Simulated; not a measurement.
The geometry is COD entry 1011371, unchecked; take it as a test cell.

PIr$_{2}$: DFT, PBE, all-electron LAPW, scalar-relativistic.

Command: `dft run input.yaml --threads 1 --pin off --max-ram 3072MiB --backend cpu --events-out ev --progress --plain --runs-dir out` The run took about 130 s on 1 thread of a shared machine.

```yaml
crystal:
  lattice:
    - [0.0, 2.7675, 2.7675]
    - [2.7675, 0.0, 2.7675]
    - [2.7675, 2.7675, 0.0]
  atoms:
    - { symbol: P, position: [0.0, 0.0, 0.0] }
    - { symbol: Ir, position: [0.25, 0.25, 0.25] }
    - { symbol: Ir, position: [0.75, 0.75, 0.75] }
kpoints:
  mp_grid: { grid: [11, 11, 11] }
  band_path:
    path:
      - [0.0, 0.0, 0.0]
      - [0.5, 0.0, 0.5]
      - [0.625, 0.25, 0.625]
      - [0.375, 0.375, 0.75]
      - [0.0, 0.0, 0.0]
      - [0.5, 0.5, 0.5]
      - [0.5, 0.25, 0.75]
      - [0.5, 0.0, 0.5]
    npoints: 14
scf:
  occupations: { method: fermi_dirac, width: 0.05 }
hamiltonian:
  xc: pbe
  pseudopotentials: { kind: all_electron, lapw: { basis_error: 0.001 } }
output:
  forces: true
  stress: true
  eigenvalues: true
  fatbands: true
  populations: true
  dos: { projected: true, de: 0.2, e_range: [-14, 8] }
```

Output:

```
P: projections on atomic orbitals take those of the free atom 1s2 2s2 2p6 3s2 3p3, of charge +0.00 (hamiltonian.pseudopotentials.projection_atoms)
Ir: projections on atomic orbitals take those of the free atom 1s2 2s2 2p6 3s2 3p6 3d10 4s2 4p6 4d10 4f14 5s2 5p6 5d7 6s2, of charge +0.00 (hamiltonian.pseudopotentials.projection_atoms)
LAPW: plane waves up to 8.688 Å⁻¹, error target 1.0e-3 eV per atom; small_component_spin mean_spin; P in spheres of 1.048 Å, 13 of its electrons in bands, Dirac shells []; Ir in spheres of 1.348 Å, 41 of its electrons in bands, Dirac shells []
Engine: dft
Pseudopotentials: kind: all_electron
Pseudopotential: P, LAPW, valence charge 13, Koelling and Harmon's equation, gaussian nucleus
Pseudopotential: Ir, LAPW, valence charge 41, Koelling and Harmon's equation, gaussian nucleus
Functional definition: PBE
  parameter kappa = 0.804
  parameter beta = 0.06672455060314922
  exchange = pbe_x(kappa = kappa, mu = beta*pi^2/3)
  correlation = pbe_c(beta = beta)
Crystal: 3 atoms, lattice volume = 42.393 Å³
Basis set: ecut = 287.5698514768323 eV, 459 PW (Γ), exchange–correlation at level 2
Bands: 57, of which v1, the nominal top of the filled ones, is band 48 counted from 1 (47 counted from 0)
Symmetry: 48 space group operations
Space group: Fm-3m (ITA 225), of the structure as read, at distance tolerance 3.5e-5 Å
k-points: 56 of 1331
Non-local potential: P, projectors of the file, none
Non-local potential: Ir, projectors of the file, none
Initial density: superposition of atomic densities (chi_scale 0.1, normalization cell, long waves kept (reshape's long-wave potential 0.00 eV rms))
Initial wavefunctions: plane waves of lowest kinetic energy (no species holds an atomic orbital)
Functional: x = pbe(κ = 0.804, μ = 0.2195149727645171), c = pbe(β = 0.06672455060314922)
iter 1 solved again at ethr=2.63e-4 eV; its pass at ethr=1.00e-1 eV (dr2=2.50e-1 eV) is discarded
SCF iter   1: F=—  HF=-979362.238257 eV  |F-HF|=—  |Δ(HF+E_count)|=         —  Δρ=2.80e-2  dr2=2.51e-1  ethr=2.63e-4  ⟨swp⟩=2.8  Hψ=20119  notcnv=0
preconditioner: auto → Kerker (q_TF=auto, 3.121 Å⁻¹)  [metal: Δε(μ)=0.051 eV  Ē_g=12.156 eV  σ=0.050 eV  W_gap=0.25  n_scr=14 (ndim 8)  ℏωp=27.4 eV  f_vac=0.044  D(μ)=0.63/eV (n_scr^D=0)]
SCF iter   2: F=—  HF=-979362.157317 eV  |F-HF|=—  |Δ(HF+E_count)|=   8.09e-2  Δρ=1.87e-2  dr2=1.47e-1  ethr=2.63e-4  ⟨swp⟩=2.0  Hψ=9526  notcnv=0
SCF iter   3: F=—  HF=-979362.126560 eV  |F-HF|=—  |Δ(HF+E_count)|=   3.08e-2  Δρ=7.46e-3  dr2=3.97e-2  ethr=1.55e-4  ⟨swp⟩=2.0  Hψ=9570  notcnv=0  defer=1
SCF iter   4: F=—  HF=-979362.112153 eV  |F-HF|=—  |Δ(HF+E_count)|=   1.44e-2  Δρ=5.29e-3  dr2=2.14e-2  ethr=4.18e-5  ⟨swp⟩=2.0  Hψ=9189  notcnv=0
SCF iter   5: F=—  HF=-979362.106907 eV  |F-HF|=—  |Δ(HF+E_count)|=         —  Δρ=2.29e-3  dr2=4.32e-3  ethr=2.25e-5  ⟨swp⟩=2.0  Hψ=9106  notcnv=0
the basis was enlarged: its passes take 893.4 KiB over the memory plan, 1 of 1 planned eigensolver slots
SCF iter   6: F=—  HF=-979362.106570 eV  |F-HF|=—  |Δ(HF+E_count)|=   3.37e-4  Δρ=1.04e-3  dr2=5.84e-4  ethr=4.55e-6  ⟨swp⟩=2.0  Hψ=9164  notcnv=0
SCF iter   7: F=—  HF=-979362.106665 eV  |F-HF|=—  |Δ(HF+E_count)|=   9.58e-5  Δρ=4.22e-4  dr2=6.65e-5  ethr=6.15e-7  ⟨swp⟩=2.6  Hψ=9199  notcnv=0
iter 8 solved again at ethr=3.44e-9 eV; its pass at ethr=7.00e-8 eV (dr2=3.27e-6 eV) is discarded
SCF iter   8: F=—  HF=-979362.106737 eV  |F-HF|=—  |Δ(HF+E_count)|=   7.15e-5  Δρ=1.01e-4  dr2=3.27e-6  ethr=3.44e-9  ⟨swp⟩=2.0  Hψ=15947  notcnv=0
SCF iter   9: F=—  HF=-979362.106741 eV  |F-HF|=—  |Δ(HF+E_count)|=   3.98e-6  Δρ=2.99e-5  dr2=1.81e-7  ethr=3.44e-9  ⟨swp⟩=3.0  Hψ=9584  notcnv=0
SCF iter  10: F=-979362.106741 eV  HF=-979362.106741 eV  |F-HF|=2.63e-8  |Δ(HF+E_count)|=   3.42e-7  Δρ=9.18e-6  dr2=1.95e-8  ethr=1.91e-10  ⟨swp⟩=3.0  Hψ=9596  notcnv=0
SCF 1 converged in 10 iterations: F = -979362.106741 eV  dr2 = 1.95e-8
NSCF: frozen V_eff on 99 k-points
SCF converged after 10 iterations
Free energy (F): -979362.106741 eV
Harris-Foulkes:  -979362.106741 eV  (|F-HF|=2.63e-8)
Internal energy: -979362.101093 eV  (E = F + TS)
E sigma→0 (E₀):  -979362.103917 eV
Entropy (-TS):   -0.005648 eV (-1.883 meV/atom)
Fermi energy:    25.394834 eV
--- Per-component energies (eV) ---
  E_band       = -7001.435333
  E_kinetic    = 1106998.654666
  E_xc         = -19587.342740
  E_electrostatic = -2066773.413019  (all electrons and nuclei)
  E_smearing   = -0.005648  (= −TS)
  E_closure    = 0.000000  (closes the sum)
  E_atoms      = -979337.110685  (free atoms, spherical and without spin; not in F)
  Σ components = -979362.106741   (vs F -979362.106741, Δ=0.00e0)
  Basis errors (estimates in eV, not in F): energy 3.4e-4 per atom: plane waves 3.0e-4 (1.6e-4 summed), levels above the bands 2.0e-116, relativity 6.6e-8, radial functions 3.9e-5, core shells 4.9e-7; eigenvalues (radial functions only) 1.7e-6; not estimated: angular momenta, meshes, grids; target (lapw.basis_error) 1.0e-3; muffin-tin radii P 1.048 Å, Ir 1.348 Å
--- Forces (eV/Å), atoms counted from 1 ---
  atom   1  P     -0.00000000     0.00000000    -0.00000000
  atom   2  Ir     0.00000000     0.00000000     0.00000000
  atom   3  Ir     0.00000000    -0.00000000    -0.00000000
  max |Σ_I F_I| component: 6.48e-17 eV/Å
--- Stress (GPa, compression-positive) ---
        8.251790       0.000000       0.000000
        0.000000       8.251790      -0.000000
        0.000000      -0.000000       8.251790
  P = ⅓ Tr σ = 8.2518 GPa (82.518 kbar)
--- Band table (eV; the first three rows and the last of 56) ---
  k-point 0: bands = ["-259.5136", "-259.5136", "-259.5136", "-259.5136", "-259.4561", "-259.4561", "-259.4561", "-259.4561", "-259.4561", "-259.4561", "-144.6367", "-95.1462", "-95.1462", "-95.1462", "-66.8649", "-66.8127", "-31.1829", "-31.1829", "-31.1829", "-31.1795", "-31.1795", "-31.1795", "-31.1497", "-31.1497", "-31.1497", "-31.1472", "-31.1472", "-31.1472", "-31.1093", "-31.1078", "-23.9296", "-23.9296", "-23.9296", "-23.6471", "-23.6471", "-23.6471", "10.8257", "17.7136", "17.7136", "17.7136", "19.3825", "19.3825", "24.7710", "24.7710", "24.7710", "25.7590", "26.9639", "26.9639", "29.7495", "29.7495", "29.7495", "30.3041", "30.3041", "30.3041", "37.1978", "38.6061", "38.6061"]
  k-point 1: bands = ["-259.5136", "-259.5136", "-259.5136", "-259.5136", "-259.4561", "-259.4561", "-259.4561", "-259.4561", "-259.4561", "-259.4561", "-144.6368", "-95.1463", "-95.1463", "-95.1463", "-66.8638", "-66.8138", "-31.1828", "-31.1828", "-31.1828", "-31.1796", "-31.1796", "-31.1796", "-31.1496", "-31.1496", "-31.1496", "-31.1472", "-31.1472", "-31.1472", "-31.1092", "-31.1078", "-23.9249", "-23.9242", "-23.9242", "-23.6541", "-23.6532", "-23.6532", "10.9315", "17.6694", "17.7843", "17.7843", "19.4754", "19.4754", "24.5435", "24.6278", "24.6278", "26.0279", "26.5245", "26.5245", "28.9057", "29.6484", "29.6484", "30.4509", "30.8869", "30.8869", "37.7249", "38.0546", "38.0546"]
  k-point 2: bands = ["-259.5136", "-259.5136", "-259.5136", "-259.5136", "-259.4561", "-259.4561", "-259.4561", "-259.4561", "-259.4561", "-259.4561", "-144.6368", "-95.1463", "-95.1463", "-95.1463", "-66.8607", "-66.8168", "-31.1826", "-31.1826", "-31.1826", "-31.1798", "-31.1798", "-31.1798", "-31.1495", "-31.1495", "-31.1495", "-31.1474", "-31.1474", "-31.1474", "-31.1091", "-31.1079", "-23.9110", "-23.9083", "-23.9083", "-23.6741", "-23.6707", "-23.6707", "11.2292", "17.5757", "17.9870", "17.9870", "19.7521", "19.7521", "23.9718", "24.2139", "24.2139", "25.6167", "25.6167", "26.6957", "27.2476", "29.6250", "29.6250", "30.8079", "31.8900", "31.8900", "37.4339", "37.4754", "37.4754"]
  k-point 55: bands = ["-259.5136", "-259.5136", "-259.5136", "-259.5136", "-259.4561", "-259.4561", "-259.4561", "-259.4561", "-259.4561", "-259.4561", "-144.6368", "-95.1463", "-95.1463", "-95.1463", "-66.8394", "-66.8377", "-31.1842", "-31.1840", "-31.1815", "-31.1808", "-31.1783", "-31.1781", "-31.1495", "-31.1493", "-31.1485", "-31.1484", "-31.1476", "-31.1474", "-31.1085", "-31.1084", "-23.9969", "-23.9823", "-23.8211", "-23.7689", "-23.6093", "-23.5978", "12.8349", "17.5816", "17.9634", "19.6950", "20.9004", "20.9756", "21.3112", "22.7487", "22.8732", "23.4890", "23.9988", "24.2927", "27.1908", "27.2007", "31.9468", "33.0595", "33.3854", "33.9786", "36.7815", "37.8237", "38.0188"]
--- Löwdin populations: 3 sites ---
  site symbol       q [e]
     0      P     14.9325
     1     Ir     76.7811
     2     Ir     76.7811
  spilling = 0.002990 (of n_electrons = 169.000000)
```

populations.tsv:

```
# site	symbol	l	j	q
# orbitals = lowdin
# n_electrons = 169.000000
# spilling = 0.002990
# projection_atom_P: 1s2 2s2 2p6 3s2 3p3
# projection_atom_Ir: 1s2 2s2 2p6 3s2 3p6 3d10 4s2 4p6 4d10 4f14 5s2 5p6 5d7 6s2
0	P	0_1S	-	1.999904
0	P	0_2S	-	1.992342
0	P	0_3S	-	1.460010
0	P	1_2P	-	5.997983
0	P	1_3P	-	3.482231
1	Ir	0_1S	-	2.000000
1	Ir	0_2S	-	1.999986
1	Ir	0_3S	-	1.999828
1	Ir	0_4S	-	1.998285
1	Ir	0_5S	-	1.975600
1	Ir	0_6S	-	0.718094
1	Ir	1_2P	-	6.000000
1	Ir	1_3P	-	5.999999
1	Ir	1_4P	-	5.999933
1	Ir	1_5P	-	5.992649
1	Ir	2_3D	-	10.000000
1	Ir	2_4D	-	9.999976
1	Ir	2_5D	-	8.096829
1	Ir	3_4F	-	13.999922
2	Ir	0_1S	-	2.000000
2	Ir	0_2S	-	1.999986
2	Ir	0_3S	-	1.999828
2	Ir	0_4S	-	1.998285
2	Ir	0_5S	-	1.975600
2	Ir	0_6S	-	0.718094
2	Ir	1_2P	-	6.000000
2	Ir	1_3P	-	5.999999
2	Ir	1_4P	-	5.999933
2	Ir	1_5P	-	5.992649
2	Ir	2_3D	-	10.000000
2	Ir	2_4D	-	9.999976
2	Ir	2_5D	-	8.096829
2	Ir	3_4F	-	13.999922
```

Spin polarisation is left out, and whether a magnetic state lies lower isn't shown here.
